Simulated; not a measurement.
CdCl2, DFT, PBEsol, all-electron PAW with datasets made for the crystal, scalar-relativistic, run on 1 thread of Arm Neoverse V2 on a shared host.

The cell is COD entry 1011332, as deposited and not checked against the literature; nothing was relaxed. It is an old determination, and later ones may differ. The listed cell was then made from it by scaling, straining or moving an atom.

Command: `dft run input.yaml --threads 1 --pin off --max-ram 4096MiB --backend cpu --events-out ev --progress --plain --runs-dir out`

```yaml
crystal:
  lattice:
    - [1.9960439544, 1.1898562468, 5.8496023122]
    - [-1.857411796, 1.1513216893, 5.8110677547]
    - [0.0359441735, -2.1666016041, 5.7969631278]
  atoms:
    - { symbol: Cd, position: [0.0, 0.0, 0.0] }
    - { symbol: Cl, position: [0.75, 0.75, 0.75] }
    - { symbol: Cl, position: [0.25, 0.25, 0.25] }
kpoints:
  mp_grid: { grid: [8, 8, 8] }
scf:
  occupations: { method: fermi_dirac, width: 0.02 }
hamiltonian:
  xc: pbesol
  pseudopotentials: { kind: all_electron, datasets: crystal }
output:
  forces: true
  stress: true
  eigenvalues: true
  efg: { contact_densities: true }
```

How large is the problem that the program sets up?

260 irreducible k-points, 695 plane waves at Γ, 17 bands.

Estimate the wall time and the peak memory.

41 s of wall time for 9 SCF iterations, with a peak of 1.2 GiB. Times on shared machines scatter by tens of per cent.

And the same cell and mesh by PAW with the default files, asked for forces, stress, eigenvalues, efg, on the same hardware?

20 s, peak memory 0.57 GiB.
